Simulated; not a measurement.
**Structures of HfRh$_{3}$: which is lowest?**

Plane-wave DFT with scalar-relativistic PAW potentials, cutoff 420 eV, Γ-centred meshes chosen by cell and gap, Gaussian smearing with energies taken to zero width. Every cell was relaxed (cell and atoms) in a run of its own, within the symmetry of its start. Functional: PBE.

Relaxed structures (starts from databases or built by putting these elements on another compound's sites):
A. Pm-3m, 4 atoms in the computed cell, a = 3.946 Å; sites (symmetry × multiplicity) Hf m-3m × 1, Rh 4/mm.m × 3; start: database
B. Fm-3m, 4 atoms in the computed cell, a = 6.327 Å; sites (symmetry × multiplicity) Hf m-3m × 4, Rh -43m × 8 + m-3m × 4; start: built
C. P6_3/mmc, 8 atoms in the computed cell, a = 5.642 Å, c = 4.479 Å; sites (symmetry × multiplicity) Hf -6m2 × 2, Rh mm2 × 6; start: built

Question: Rank them by energy. Could pressure change the order?

Answer:
```tsv
structure	group	E − E(lowest) (meV/atom)	V (Å³/atom)	gap on mesh (eV)
A	Pm-3m	0.0	15.36	0.00
C	P6_3/mmc	27.3	15.44	0.00
B	Fm-3m	337	15.83	0.00
```

A is lowest, 27 meV/atom under C. The lowest is also the densest of these, so pressure wouldn't bring one of the others in at first order. Other structures may lie lower than all of these, and vibrations aren't counted.

Spin-orbit coupling is left out, which matters for the bands of heavy elements.

Run times: 3 timed runs behind this (PBE cell relaxation; inputs of 4 to 8 atoms) took 13 s to 2.1 min of wall time each, on one thread of Intel Xeon 6975P-C (Granite Rapids). Launch command: `dft run input.yaml --threads 1 --pin off --max-ram 2560MiB --backend cpu --events-out ev --progress --plain --runs-dir out`. The hosts were shared, and the program was a development build.
